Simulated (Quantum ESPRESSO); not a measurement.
**ErAs under changes of volume**

One of the cells (23.541 Å³/atom); the others are scaled copies at fixed shape and fractional positions:

```
Er As
1.0
     0.00000    2.86600    2.86600
     2.86600    0.00000    2.86600
     2.86600    2.86600    0.00000
Er As
1 1
Cartesian
  0.0000 0.0000 0.0000
  2.8660 2.8660 2.8660
```

* Program: Quantum ESPRESSO 7.5
* Functional: PBEsol
* Potentials or basis: SSSP 1.3 efficiency PBE
* Cutoff: 748 eV
* Density cutoff: 5987 eV
* k mesh: 8 × 8 × 8
* Occupations: fermi-dirac, width 0.05 eV
* Spin: collinear spin, ferromagnetic start
* Starting moments: [3.0, 0.0] μB

```tsv
volume (Å³/atom)	energy over the lowest point (meV/atom)	pressure (GPa)
22.129	12.70	3.9
22.600	4.03	2.2
23.070	0.00	0.8
23.541	0.20	-0.7
24.012	?	?
24.483	11.85	-3.2
24.954	22.59	-4.1
```

Q: What does the run at 24.012 Å³/atom give?

A: Energy over the lowest point 4.27 meV/atom; pressure -1.9 GPa.

Worked out: A Birch-Murnaghan fit of order 3 (a polynomial in V^(-2/3)) to the other rows has its minimum at 23.28 Å³/atom with B0 = V·E''(V) = 68 GPa and B' = 3.7. It gives 4.27 meV/atom at 24.012 Å³/atom, against the run's 4.27, and -dE/dV = -2.0 GPa, against -1.9.

Energies are extrapolated to zero smearing.

Caveats: the potentials were made for another functional, which shifts forces and pressure; the magnetic or orbital state may not be the lowest; without U or exact exchange the f levels are misplaced, which can close gaps and shift moments and volumes.

Cost: 7 timed runs behind this (PBEsol single point; inputs of 2 atoms) needed 65 to 94 s of wall time each (median 75 s), on 2 MPI ranks of Arm Neoverse V2. Launch command: `OMP_NUM_THREADS=1 mpirun -n 2 pw.x -nk 2 -in pw.in > pw.out`. The hosts were shared with other jobs.
